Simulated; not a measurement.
# Equilibrium volume of Li by functional

```cif
data_structure
_symmetry_space_group_name_H-M 'P6_3/mmc'
_symmetry_Int_Tables_number 194
_cell_length_a 3.1110
_cell_length_b 3.1110
_cell_length_c 5.0930
_cell_angle_alpha 90.000
_cell_angle_beta 90.000
_cell_angle_gamma 120.000
_cell_volume 42.69
loop_
_atom_site_label
_atom_site_type_symbol
_atom_site_symmetry_multiplicity
_atom_site_Wyckoff_symbol
_atom_site_fract_x
_atom_site_fract_y
_atom_site_fract_z
_atom_site_occupancy
Li1 Li 2 c 0.33333 0.66667 0.25000 1
```

The runs use the primitive cell with vectors (3.111, 0.000, 0.000), (-1.556, 2.694, 0.000), (0.000, 0.000, 5.093) Å, to which the k mesh refers.

The structure is an experimental refinement, used without relaxation.

All-electron LAPW, scalar-relativistic.

Settings: a Γ-centred 15×15×8 k mesh, Fermi–Dirac smearing of 0.03 eV, basis error target 0.25 meV/atom, no spin polarisation.

With PBE, a Birch–Murnaghan fit over five volumes gives V0 = 20.23 Å³/atom, B0 = 13.8 GPa and B0′ = 3.29. At the listed cell (21.34 Å³/atom) the functionals give these pressures:

```json
{"functional": "PBE", "P (GPa)": "-0.68"}
{"functional": "LDA", "P (GPa)": "-1.45"}
{"functional": "PBEsol", "P (GPa)": "-0.69"}
{"functional": "r²SCAN", "P (GPa)": "-0.21"}
```

**Question.** Taking the stiffness at this cell, B = B0 + B0′P = 11.6 GPa, to hold for all functionals, estimate each one's zero-pressure volume for this shape.

**Answer.** Murnaghan's form from the cell, V0 = V (1 − B0′P/B)^(−1/B0′), gives PBEsol 20.22, r²SCAN 20.97 Å³/atom, against 20.23 for PBE; in length, PBEsol 0.0 %, r²SCAN +1.2 % from PBE. Each functional's own stiffness differs, by 20 to 30 % at times, and the shifts of volume are uncertain by as much. LDA lies too far from zero pressure for this estimate.

**Question.** A second PBEsol run at V/V(cell) = 1.04 gives -1.10 GPa. Use both PBEsol points to improve its estimate.

**Answer.** The mean modulus over that step is −ΔP/Δln V = 11 GPa. A Murnaghan curve with the same B0′ through both points has B0 = 14 GPa and V0 = 20.19 Å³/atom, which confirms the first estimate of 20.22.

Timing: 9 timed runs behind this (inputs of 2 atoms) took 2.3 to 5.3 s of wall time each (median 3 s), on one thread (processor not recorded). The program was a development build.
